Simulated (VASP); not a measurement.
# BaZrS3 (Pnma) in VASP: single point with LDA

Aim: the single point of BaZrS3 with LDA.

All numbers are computed with VASP 6.6.1; they aren't measurements. Logs are shortened: lines on timing, memory, paths and dates and some standing lists are left out, and cuts for length are marked.

## 1. The cell of the first run

It takes space group Pnma (No. 62, orthorhombic). Conventional cell: a = 7.025 Å, b = 9.836 Å, c = 6.854 Å, α = 90.00°, β = 90.00°, γ = 90.00°. Within 4.4 Å of Ba (site symmetry m) lie 12 S at 3.09 to 4.28 Å and 6 Zr at 3.97 to 4.31 Å. Zr (site symmetry -1) has 6 S at 2.50 to 2.52 Å within 3.3 Å. S (site symmetry m) has 2 Zr at 2.50 Å and 2 Ba at 3.09 to 3.12 Å within 3.3 Å. Within 3.6 Å of S (site symmetry 1) lie 2 Zr at 2.51 to 2.52 Å and 3 Ba at 3.10 to 3.35 Å and 8 S at 3.52 to 3.59 Å.

## 2. Single point, LDA

The input, INCAR:

```
ALGO = Normal
EDIFF = 1E-6
ENCUT = 500
GGA = CA
GGA_COMPAT = F
ISIF = 2
ISMEAR = -1
LASPH = T
LCHARG = F
LREAL = F
LWAVE = F
NBANDS = 96
NELM = 120
PREC = Accurate
SIGMA = 0.01
```

The input, KPOINTS:

```
k-points
0
Gamma
  4 3 4
```

The input, POSCAR:

```
BaZrS3
1.0
    7.0251288206      0.0000000000      0.0000000000
    0.0000000000      9.8359417240      0.0000000000
    0.0000000000      0.0000000000      6.8536860168
Ba Zr S
4 4 12
Direct
    0.0566731135      0.2500000000      0.0129873741
    0.4433268865      0.7500000000      0.5129873741
    0.5566731135      0.2500000000      0.4870126259
    0.9433268865      0.7500000000      0.9870126259
    0.0000000000      0.0000000000      0.5000000000
    0.5000000000      0.0000000000      0.0000000000
    0.5000000000      0.5000000000      0.0000000000
    0.0000000000      0.5000000000      0.5000000000
    0.9946559230      0.2500000000      0.5665961549
    0.5053440770      0.7500000000      0.0665961549
    0.4946559230      0.2500000000      0.9334038451
    0.0053440770      0.7500000000      0.4334038451
    0.2063707400      0.9651156560      0.7944811203
    0.2936292600      0.0348843440      0.2944811203
    0.7063707400      0.5348843440      0.7055188797
    0.7936292600      0.4651156560      0.2055188797
    0.7936292600      0.0348843440      0.2055188797
    0.7063707400      0.9651156560      0.7055188797
    0.2936292600      0.4651156560      0.2944811203
    0.2063707400      0.5348843440      0.7944811203
```

Potentials or basis: VASP PAW LDA potentials, release 64 (Ba_sv, Zr_sv, S).

Run with:

```
$ cat potpaw_LDA.64/Ba_sv/POTCAR potpaw_LDA.64/Zr_sv/POTCAR potpaw_LDA.64/S/POTCAR > POTCAR
$ mpirun -np 1 vasp_std > vasp.out
```

OUTCAR:

```text
EDIFF = 1E-6
   ENCUT = 500
   GGA = CA
   ISIF = 2
   ISMEAR = -1
   LASPH = T
   LREAL = F
   NELM = 120
   PREC = Accurate

 ion  position               nearest neighbor table
   1  0.057  0.250  0.013-   9 3.09  16 3.10  17 3.10  11 3.12  14 3.31  19 3.31  13 3.35  20 3.35
                             6 3.97   7 3.97   5 4.16   8 4.16   5 4.31   8 4.31
   2  0.443  0.750  0.513-  10 3.09  15 3.10  18 3.10  12 3.12  13 3.31  20 3.31  19 3.35  14 3.35
                             5 3.97   8 3.97   7 4.16   6 4.16   6 4.31   7 4.31
   3  0.557  0.250  0.487-  11 3.09  14 3.10  19 3.10   9 3.12  17 3.31  16 3.31  18 3.35  15 3.35
                             5 3.97   8 3.97   7 4.16   6 4.16   6 4.31   7 4.31
   4  0.943  0.750  0.987-  12 3.09  13 3.10  20 3.10  10 3.12  18 3.31  15 3.31  16 3.35  17 3.35
                             6 3.97   7 3.97   5 4.16   8 4.16   5 4.31   8 4.31
   5  0.000  0.000  0.500-   9 2.50  12 2.50  13 2.51  17 2.51  14 2.52  18 2.52   2 3.97   3 3.97
                             1 4.16   4 4.16   1 4.31   4 4.31
   6  0.500  0.000  0.000-  10 2.50  11 2.50  14 2.51  18 2.51  17 2.52  13 2.52   1 3.97   4 3.97
                             3 4.16   2 4.16   2 4.31   3 4.31
   7  0.500  0.500  0.000-  10 2.50  11 2.50  15 2.51  19 2.51  16 2.52  20 2.52   1 3.97   4 3.97
                             3 4.16   2 4.16   2 4.31   3 4.31
   8  0.000  0.500  0.500-   9 2.50  12 2.50  16 2.51  20 2.51  19 2.52  15 2.52   2 3.97   3 3.97
                             1 4.16   4 4.16   1 4.31   4 4.31
   9  0.995  0.250  0.567-   5 2.50   8 2.50   1 3.09   3 3.12
  10  0.505  0.750  0.067-   6 2.50   7 2.50   2 3.09   4 3.12
  11  0.495  0.250  0.933-   6 2.50   7 2.50   3 3.09   1 3.12
  12  0.005  0.750  0.433-   5 2.50   8 2.50   4 3.09   2 3.12
  13  0.206  0.965  0.794-   5 2.51   6 2.52   4 3.10   2 3.31   1 3.35
  14  0.294  0.035  0.294-   6 2.51   5 2.52   3 3.10   1 3.31   2 3.35
  15  0.706  0.535  0.706-   7 2.51   8 2.52   2 3.10   4 3.31   3 3.35
  16  0.794  0.465  0.206-   8 2.51   7 2.52   1 3.10   3 3.31   4 3.35
  17  0.794  0.035  0.206-   5 2.51   6 2.52   1 3.10   3 3.31   4 3.35
  18  0.706  0.965  0.706-   6 2.51   5 2.52   2 3.10   4 3.31   3 3.35
  19  0.294  0.465  0.294-   7 2.51   8 2.52   3 3.10   1 3.31   2 3.35
  20  0.206  0.535  0.794-   8 2.51   7 2.52   4 3.10   2 3.31   1 3.35

  LATTYP: Found a simple orthorhombic cell.
 ALAT       =     6.8536860168
 B/A-ratio  =     1.0250146860
 C/A-ratio  =     1.4351316503

  Lattice vectors:

 A1 = (   0.0000000000,   0.0000000000,   6.8536860168)
 A2 = (   7.0251288206,   0.0000000000,   0.0000000000)
 A3 = (   0.0000000000,   9.8359417240,   0.0000000000)

Analysis of symmetry for initial positions (statically):
=====================================================================
 Subroutine PRICEL returns:
 Original cell was already a primitive cell.

 Routine SETGRP: Setting up the symmetry group for a
 simple orthorhombic supercell.

 Subroutine GETGRP returns: Found  8 space group operations
 (whereof  2 operations were pure point group operations)
 out of a pool of  8 trial point group operations.

The static configuration has the point symmetry S_2 .
 The point group associated with its full space group is D_2h.

Analysis of symmetry for dynamics (positions and initial velocities):
=====================================================================
 Subroutine PRICEL returns:
 Original cell was already a primitive cell.

 Routine SETGRP: Setting up the symmetry group for a
 simple orthorhombic supercell.

 Subroutine GETGRP returns: Found  8 space group operations
 (whereof  2 operations were pure point group operations)
 out of a pool of  8 trial point group operations.

The dynamic configuration has the point symmetry S_2 .
 The point group associated with its full space group is D_2h.

 Subroutine INISYM returns: Found  8 space group operations
 (whereof  2 operations are pure point group operations),
 and found     1 'primitive' translations

----------------------------------------------------------------------------------------

                                     Primitive cell

  volume of cell :     473.5812

  direct lattice vectors                    reciprocal lattice vectors
     7.025128821  0.000000000  0.000000000     0.142346144  0.000000000  0.000000000
     0.000000000  9.835941724  0.000000000     0.000000000  0.101667947  0.000000000
     0.000000000  0.000000000  6.853686017     0.000000000  0.000000000  0.145906888

  length of vectors
     7.025128821  9.835941724  6.853686017     0.142346144  0.101667947  0.145906888

  position of ions in fractional coordinates (direct lattice)
     0.056673113  0.250000000  0.012987374
     0.443326887  0.750000000  0.512987374
     0.556673113  0.250000000  0.487012626
     0.943326887  0.750000000  0.987012626
     0.000000000  0.000000000  0.500000000
     0.500000000  0.000000000  0.000000000
[... 12 lines left out ...]
     0.293629260  0.465115656  0.294481120
     0.206370740  0.534884344  0.794481120

  ion indices of the primitive-cell ions
   primitive index   ion index
                 1           1
                 2           2
                 3           3
                 4           4
                 5           5
                 6           6
[... 12 lines left out ...]
                19          19
                20          20

----------------------------------------------------------------------------------------

 KPOINTS: k-points

Automatic generation of k-mesh.
 Grid dimensions read from file:
 generate k-points for:    4    3    4

 Generating k-lattice:

  Cartesian coordinates                     Fractional coordinates (reciprocal lattice)
     0.035586536  0.000000000  0.000000000     0.250000000  0.000000000  0.000000000
     0.000000000  0.033889316  0.000000000     0.000000000  0.333333333  0.000000000
     0.000000000  0.000000000  0.036476722     0.000000000  0.000000000  0.250000000

  Length of vectors
     0.035586536  0.033889316  0.036476722

  Shift w.r.t. Gamma in fractional coordinates (k-lattice)
     0.000000000  0.000000000  0.000000000

 Subroutine IBZKPT returns following result:
 ===========================================

 Found     18 irreducible k-points:

 Following reciprocal coordinates:
            Coordinates               Weight
  0.000000  0.000000  0.000000      1.000000
  0.250000  0.000000  0.000000      2.000000
  0.500000  0.000000  0.000000      1.000000
  0.000000  0.333333  0.000000      2.000000
  0.250000  0.333333  0.000000      4.000000
  0.500000  0.333333  0.000000      2.000000
[... 10 lines left out ...]
  0.250000  0.333333  0.500000      4.000000
  0.500000  0.333333  0.500000      2.000000
   k-points           NKPTS =     18   k-points in BZ     NKDIM =     18   number of bands    NBANDS=     96
   number of dos      NEDOS =    301   number of ions     NIONS =     20
   total plane-waves  NPLWV = 194400
   dimension x,y,z NGX =    54 NGY =   72 NGZ =   50
   dimension x,y,z NGXF=   108 NGYF=  144 NGZF=  100
   ions per type =               4   4  12
   NGX,Y,Z   is equivalent  to a cutoff of  12.78, 12.17, 12.13 a.u.
   NGXF,Y,Z  is equivalent  to a cutoff of  25.56, 24.34, 24.26 a.u.
 SYSTEM =  unknown system
   PREC   = accura    normal or accurate (medium, high low for compatibility)
   ISTART =      0    job   : 0-new  1-cont  2-samecut
   ICHARG =      2    charge: 1-file 2-atom 10-const
   ISPIN  =      1    spin polarized calculation?
   LNONCOLLINEAR =      F non collinear calculations
   LSORBIT =      F    spin-orbit coupling
   LASPH  =      T    aspherical Exc in radial PAW
   ENCUT  =  500.0 eV  36.75 Ry    6.06 a.u.  12.81 17.93 12.50*2*pi/ulx,y,z
   NELM   =    120;   NELMIN=  2; NELMDL= -5     # of ELM steps
   EDIFF  = 0.1E-05   stopping-criterion for ELM
   LREAL  =      F    real-space projection
   EDIFFG = 0.1E-04   stopping-criterion for IOM
   NSW    =      0    number of steps for IOM
   IBRION =     -1    ionic relax: 0-MD 1-quasi-New 2-CG
   NFREE  =      0    steps in history (QN), initial steepest desc. (CG)
   ISIF   =      2    stress and relaxation
   ISYM   =      2    0-nonsym 1-usesym 2-fastsym
   POTIM  = 0.5000    time-step for ionic-motion
   TEBEG  =    0.0;   TEEND  =   0.0 temperature during run
   PSTRESS=    0.0 pullay stress
   NELECT =     160.0000    total number of electrons
   NUPDOWN=      -1.0000    fix difference up-down
   EMIN   =  10.00;   EMAX   =-10.00  energy-range for DOS
   EFERMI =   0.00;   METHOD = LEGACY
   ISMEAR =    -1;   SIGMA  =   0.01  broadening in eV -4-tet -1-fermi 0-gaus
   EFERMI_NEDOS =   21; number of points for ismear=-14 and -15
   IALGO  =     38    algorithm
   IMIX   =      4    mixing-type and parameters
     AMIX     =   0.40;   BMIX     =  1.00
     AMIX_MAG =   1.60;   BMIX_MAG =  1.00
  volume/ion in A,a.u.               =      23.68       159.79
  Fermi-wavevector in a.u.,A,eV,Ry     =   1.140206  2.154677 17.688524  1.300070
  Thomas-Fermi vector in A             =   2.276908
   LORBIT       =      0    0 simple, 1 ext, 2 COOP (PROOUT), +10 PAW based schemes
   GGA     = CA    functional components
   LHFCALC =     F    Hartree Fock is set to
   AEXX    =    0.0000 exact exchange contribution
   IVDW    =     0    specifies the selected vdW correction
   LEPSILON=     F    determine dielectric tensor
   LRPA    =     F    only Hartree local field effects (RPA)
 non-spin polarized calculation
  energy-cutoff  :      500.00
  volume of cell :      473.58
 maximum number of plane-waves:     12080
 NGX is ok and might be reduce to    54
   NGX = 25   NGY = 35   NGZ = 25

 number of electron     159.9999996 magnetization

 Free energy of the ion-electron system (eV)
  ---------------------------------------------------
  ext. energy  EPLUGINS =         0.00000000
  ---------------------------------------------------
  free energy    TOTEN  =      -140.33792908 eV

  energy without entropy =     -140.33792908  energy(sigma->0) =     -140.33792908

 E-fermi :   4.2705     XC(G=0): -10.0603

 val. band max:        4.0372330410   @ k =   0.0000   0.0000   0.0000
 cond. band min:       4.8778038715   @ k =   0.0000   0.0000   0.0000
 fundamental gap:      0.8405708305
 Fermi energy:         4.2705024867

 k-point     1 :       0.0000    0.0000    0.0000
  band No.  band energies     occupation
      1     -44.3732      2.00000
      2     -44.3729      2.00000
      3     -44.3726      2.00000
      4     -44.3723      2.00000
      5     -22.6398      2.00000
      6     -22.6337      2.00000
[... 84 lines left out ...]
     91       7.4059      0.00000
     92       7.7399      0.00000

 k-point     2 :       0.2500    0.0000    0.0000
  band No.  band energies     occupation
      1     -44.3732      2.00000
      2     -44.3728      2.00000
      3     -44.3727      2.00000
      4     -44.3724      2.00000
      5     -22.6386      2.00000
      6     -22.6343      2.00000
[... 1509 lines left out ...]
     91       7.0411      0.00000
     92       7.0411      0.00000

 k-point    18 :       0.5000    0.3333    0.5000
  band No.  band energies     occupation
      1     -44.3728      2.00000
      2     -44.3728      2.00000
      3     -44.3727      2.00000
      4     -44.3727      2.00000
      5     -22.6299      2.00000
      6     -22.6299      2.00000
[... 84 lines left out ...]
     91       7.2417      0.00000
     92       7.2417      0.00000
 [bands above 92 left out]

------------------------ aborting loop because EDIFF is reached ----------------------------------------

  FORCE on cell =-STRESS in cart. coord.  units (eV):
  Direction    XX          YY          ZZ          XY          YZ          ZX
  --------------------------------------------------------------------------------------
  -------------------------------------------------------------------------------------
  Total        1.6647892      1.6310385      1.6287065      0.0000000      0.0000000     -0.0000000
  in kB        5.6321653      5.5179829      5.5100933      0.0000000      0.0000000     -0.0000000
  external PRESSURE =       5.5534138 kB  Pullay stress =       0.0000000 kB

 VOLUME and BASIS-vectors are now :
 -----------------------------------------------------------------------------
  energy-cutoff  :      500.00
  volume of cell :      473.58
      direct lattice vectors                 reciprocal lattice vectors
     7.025128821  0.000000000  0.000000000     0.142346144  0.000000000  0.000000000
     0.000000000  9.835941724  0.000000000     0.000000000  0.101667947  0.000000000
     0.000000000  0.000000000  6.853686017     0.000000000  0.000000000  0.145906888

 POSITION                                       TOTAL-FORCE (eV/Angst)
 -----------------------------------------------------------------------------------
      0.39814      2.45899      0.08901        -0.013246     -0.000000      0.005413
      3.11443      7.37696      3.51585         0.013246     -0.000000      0.005413
      3.91070      2.45899      3.33783        -0.013246     -0.000000     -0.005413
      6.62699      7.37696      6.76467         0.013246     -0.000000     -0.005413
      0.00000      0.00000      3.42684        -0.000000     -0.000000      0.000000
      3.51256      0.00000      0.00000        -0.000000     -0.000000      0.000000
[... 12 lines left out ...]
      2.06278      4.57485      2.01828        -0.023497      0.023215     -0.013672
      1.44978      5.26109      5.44512         0.023497     -0.023215     -0.013672
 -----------------------------------------------------------------------------------
    total drift:                                0.000000     -0.000000     -0.000000

  FREE ENERGIE OF THE ION-ELECTRON SYSTEM (eV)
  ---------------------------------------------------
  free  energy   TOTEN  =      -140.3379290846 eV

  energy  without entropy=     -140.3379290846  energy(sigma->0) =     -140.33792908
```

Wall time 17 min (1 thread of Intel Xeon Platinum 8124M at 3.00GHz (Skylake/Cascade Lake), shared host); peak memory 0.72 GiB.

Results:

```yaml
Free_energy: -140.3379 eV
Pressure: 0.6 GPa
Largest_force: 0.050 eV/Å
Band_gap_on_the_k_mesh: 0.84 eV
```

Forces on the atoms (eV/Å):
```
Ba  -0.013  0.000  0.005
Ba   0.013  0.000  0.005
Ba  -0.013  0.000 -0.005
Ba   0.013  0.000 -0.005
Zr   0.000  0.000  0.000
Zr   0.000  0.000  0.000
Zr   0.000  0.000  0.000
Zr   0.000  0.000  0.000
S    0.038  0.000 -0.032
S   -0.038  0.000 -0.032
S    0.038  0.000  0.032
S   -0.038  0.000  0.032
S    0.023  0.023 -0.014
S   -0.023 -0.023 -0.014
S    0.023 -0.023  0.014
S   -0.023  0.023  0.014
S   -0.023 -0.023  0.014
S    0.023  0.023  0.014
S   -0.023  0.023 -0.014
S    0.023 -0.023 -0.014
```

Caveat: spin-orbit coupling is left out, which moves the levels of the heavy elements.
